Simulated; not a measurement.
The cell is Na6S2O8ClF (Fm-3m) from a database structure; cell and atoms were relaxed with r2SCAN. Na is surrounded by 1 F at 2.23 Å and 4 O at 2.41 Å and 1 Cl at 2.79 Å; S is surrounded by 4 O at 1.48 Å; Cl is surrounded by 6 Na at 2.79 Å; O is surrounded by 1 S at 1.48 Å and 3 Na at 2.41 Å; F is surrounded by 6 Na at 2.23 Å.

Space group Fm-3m (No. 225). a = 10.035 Å, b = 10.035 Å, c = 10.035 Å, α = 90.00°, β = 90.00°, γ = 90.00°
```csv
atom,site,symmetry,x,y,z
Na,24e,4m.m,0.2219,0.0000,0.0000
S,8c,-43m,0.2500,0.2500,0.7500
Cl,4b,m-3m,0.5000,0.0000,0.0000
O,32f,.3m,0.3353,0.6647,0.8353
F,4a,m-3m,0.0000,0.0000,0.0000
```

3 runs of the program on this cell differ in the functional (and in the settings that go with it). Levels are in eV from each run's valence top; v1 is the last filled band, c1 the first empty one.

Run A, mean stress 0.0 GPa (compression positive):
```
     point     v5     v3     v1    c1     c2     c3
         Γ  -0.42  -0.01  -0.01  6.72  10.41  10.41
         X  -0.26  -0.21   0.00  8.67   8.94   9.38
         U  -0.31  -0.23  -0.01  8.56   9.03   9.29
         L  -0.35  -0.16  -0.02  7.94   9.00   9.80
         W  -0.33  -0.23  -0.01  8.69   9.10   9.10
Γ–X (0.92)  -0.27  -0.20   0.00  8.51   9.10   9.39
```

Run B, mean stress 0.0 GPa (compression positive):
```
     point     v5     v3     v1    c1    c2    c3
         Γ  -0.40  -0.01  -0.01  5.62  9.22  9.22
         X  -0.25  -0.20   0.00  7.59  7.78  8.19
         U  -0.30  -0.22  -0.01  7.47  7.86  8.14
         L  -0.34  -0.16  -0.02  6.83  7.84  8.64
         W  -0.31  -0.23  -0.01  7.61  7.93  7.93
Γ–X (0.92)  -0.26  -0.19   0.00  7.41  7.96  8.20
```

Run C, mean stress -0.1 GPa (compression positive):
```
     point     v5     v3     v1    c1     c2     c3
         Γ  -0.43  -0.01  -0.01  7.49  11.19  11.19
         X  -0.26  -0.21   0.00  9.45   9.72  10.15
         U  -0.31  -0.23  -0.01  9.34   9.80  10.07
         L  -0.36  -0.16  -0.02  8.71   9.78  10.57
         W  -0.33  -0.24  -0.01  9.46   9.88   9.88
Γ–X (0.92)  -0.27  -0.20   0.00  9.29   9.88  10.16
```

Task: Match the runs to r2SCAN, HSE06, PBE0.

Result: A is HSE06, B is r2SCAN, C is PBE0. In order of the gap: r2SCAN 5.62, HSE06 6.72, PBE0 7.49 eV.

The values are computed, spin-unpolarised, and not measurements.

The program warns that its thresholds are loose for a hybrid's stress.

Wall times with 18 atoms in the input: PBE band structure, 11 s; r2SCAN single point, 12 s; r2SCAN relaxation, 25 s; PBE relaxation, 27 s; PBE0 single point, 90 s; HSE06 single point, 99 s. They ran on one NVIDIA H100 GPU, with 4 threads of AMD EPYC 7R13 (Zen 3). Each time covers all that its run computed. The hosts were shared, and the program was a development build.
